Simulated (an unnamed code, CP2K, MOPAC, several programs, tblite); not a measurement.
Energy against volume for Na₂PdC₂ (P-3m1) from a database of computed structures, at fixed shape and fractional coordinates, computed by several methods (PBE and r2SCAN, where shown, with plane waves in the unnamed code); the cell shown is that of r2SCAN. With free coordinates or axes held, a curve is too stiff, and on another method's shape its minimum isn't the method's own volume. The symmetry is P-3m1 (No. 164, trigonal); conventional cell a = 4.437 Å, c = 5.253 Å, 17.91 Å³ an atom. Na is surrounded by 3 C at 2.61 Å; Pd is surrounded by 2 C at 2.00 Å; C is surrounded by 1 C at 1.26 Å and 1 Pd at 2.00 Å and 3 Na at 2.61 Å. Calculated for a static, non-magnetic cell. Energies count from each curve's lowest point; fits are third-order Birch-Murnaghan.

```cif
data_structure
_symmetry_space_group_name_H-M 'P 1'
_symmetry_Int_Tables_number 1
_cell_length_a 4.4367
_cell_length_b 4.4367
_cell_length_c 5.2526
_cell_angle_alpha 90.000
_cell_angle_beta 90.000
_cell_angle_gamma 120.000
_cell_volume 89.54
loop_
_atom_site_label
_atom_site_type_symbol
_atom_site_fract_x
_atom_site_fract_y
_atom_site_fract_z
_atom_site_occupancy
Na1 Na 0.33333 0.66667 0.71890 1
Na2 Na 0.66667 0.33333 0.28110 1
Pd1 Pd 0.00000 0.00000 0.00000 1
C1 C 0.00000 0.00000 0.61982 1
C2 C 0.00000 0.00000 0.38018 1
```

light PBE (260 eV, its own mesh), on the shape of the cell shown:

| V (Å³/atom) | E (meV/atom) |
| --- | --- |
| 16.476 | 49.08 |
| 17.192 | 17.96 |
| 17.909 | 0.00 |
| 18.625 | 7.08 |
| 19.341 | 5.32 |
| 20.058 | 27.91 |

The points scatter about a smooth fit, as a low cutoff and a light mesh can make them, so no fit is quoted.

PBE/SZV (CP2K), on the shape of the cell shown:
```tsv
V (Å³/atom)	E (meV/atom)
15.760	97.71
16.834	24.49
17.909	0.00
18.983	5.66
20.058	34.72
```
This method gives a far smaller gap than DFT in a full basis, or none.
The points scatter about a smooth fit, so no fit is quoted.

Problem. GFN1-xTB (tblite), on the shape of the cell shown, as a cluster of 90 atoms at the zone centre, gives
```
V (Å³/atom)  E (meV/atom)
     15.760         65.86
     16.834         16.07
     17.909          0.00
     18.983          8.17
     20.058         33.86
```
What equilibrium volume and bulk modulus follow?

Solution. V₀ = 18.03 Å³ an atom and B₀ = 58 GPa.

GFN2-xTB (tblite), on the shape of the cell shown, as a cluster of 90 atoms at the zone centre:
```
V (Å³/atom)  E (meV/atom)
     15.760          0.00
     16.834         13.29
     17.909         55.19
     18.983        118.03
     20.058        196.86
```
The lowest point is an end point, so the minimum isn't bracketed.

PM7 (MOPAC), on the shape of the cell shown, as a cluster of 90 atoms at the zone centre:
```csv
V (Å³/atom),E (meV/atom)
15.760,688.47
16.834,426.67
17.909,229.28
18.983,87.95
20.058,0.00
```
The lowest point is an end point, so the minimum isn't bracketed.

Spin-orbit coupling is left out.

Wall times: PBE single point in the unnamed code (6 runs, 5 atoms), 0.71 to 0.95 s each on 2 threads. They ran on Arm Neoverse V1. The hosts were shared, so the times are rough. The unnamed code was a development build.
